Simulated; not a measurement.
GdNi:

```
CELL_PARAMETERS angstrom
1.88900 -5.18250 0.00000
1.88900 5.18250 0.00000
0.00000 0.00000 4.22100
ATOMIC_POSITIONS crystal
Gd 0.14000 0.86000 0.75000
Gd 0.86000 0.14000 0.25000
Ni 0.42800 0.57200 0.75000
Ni 0.57200 0.42800 0.25000
```

Base run:

- Program: an electronic-structure code
- Functional: LDA
- Potentials or basis: all-electron LAPW, scalar-relativistic
- Cutoff: 263 eV
- Density cutoff: 1050 eV
- Basis error allowed: 0.002 eV/atom
- k mesh: 8 × 8 × 6
- Occupations: fermi-dirac, width 0.05 eV
- Spin: collinear spin, ferromagnetic start
- Starting moments: [7.0, 7.0, 1.0, 1.0] μB

Its results: pressure -7.8 GPa; net moment 14.35 μB per cell; site moments Gd +7.00; Ni +0.00 μB; largest force 0.340 eV/Å.

Task: The run is repeated on the same cell with these changes: functional from LDA to PBEsol. What comes out?

Result: Pressure -4.5 GPa; net moment 14.42 μB per cell; site moments Gd +7.03; Ni -0.02 μB; largest force 0.237 eV/Å.

PBEsol binds less tightly than LDA, so the same cell stands under more pressure.

Caveats: an open f shell can end in a state above the lowest.

Not every run made on this cell is shown here.

Wall-clock times with 4 atoms in the input: LDA band structure, 89 s; PBEsol band structure, 89 s. They ran on 4 threads of Arm Neoverse V2. This isn't a like-for-like benchmark. The hosts were shared, and the program was a development build.
